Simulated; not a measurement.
## CaS (Oldhamite) under changes of volume

One of the cells (22.979 Å³/atom); the others are scaled copies at fixed shape and fractional positions:

```
CELL_PARAMETERS angstrom
0.00000 2.84300 2.84300
2.84300 0.00000 2.84300
2.84300 2.84300 0.00000
ATOMIC_POSITIONS crystal
Ca 0.00000 0.00000 0.00000
S 0.50000 0.50000 0.50000
```

```yaml
Program: an electronic-structure code
Functional: LDA
Potentials_or_basis: built-in PAW
Cutoff: "420 eV (not typed: the program's choice for these potentials)"
k_mesh: 8 × 8 × 8
Occupations: fermi-dirac, width 0.05 eV
Spin: no spin polarisation
```

| volume (Å³/atom) | energy over the lowest point (meV/atom) | pressure (GPa) | gap on the mesh (eV) |
| --- | --- | --- | --- |
| 21.600 | 0.00 | -0.2 | 1.98 |
| 22.060 | 2.58 | -1.6 | 2.04 |
| 22.519 | 8.80 | -2.8 | 2.09 |
| 22.979 | 18.30 | -3.8 | 2.14 |
| 23.439 | 30.73 | -4.8 | 2.19 |
| 23.898 | 45.78 | -5.7 | 2.23 |
| 24.358 | ? | ? | ? |

**Question.** What does the run at 24.358 Å³/atom give?

**Answer.** Energy over the lowest point 63.18 meV/atom; pressure -6.4 GPa; gap on the mesh 2.26 eV.

Worked out: A Birch-Murnaghan fit of order 3 (a polynomial in V^(-2/3)) to the other rows has its minimum at 21.53 Å³/atom, just outside them, with B0 = V·E''(V) = 67 GPa and B' = 4.1. It gives 63.22 meV/atom at 24.358 Å³/atom, against the run's 63.18, and -dE/dV = -6.5 GPa, against -6.4. A straight line through the other rows of the gap, of slope 2.47 eV per unit of ln V, extrapolates to 2.28 eV, against the run's 2.26.

Energies are extrapolated to zero smearing.

Caveats: the PAW data sets come from PBE, with cores solved anew for the run's functional, which leaves a small shift of forces and pressure.

A mesh can miss the band edges.

Run times: 7 timed runs behind this (LDA single point; inputs of 2 atoms) took 0.59 to 0.84 s of wall time each (median 0.6 s), on 2 threads of Arm Neoverse V2. Launch command: `dft run input.yaml --threads 2 --pin off --max-ram 5632MiB --backend cpu --events-out ev --progress --plain --runs-dir out`. The hosts were shared with other jobs. The program was a development build.
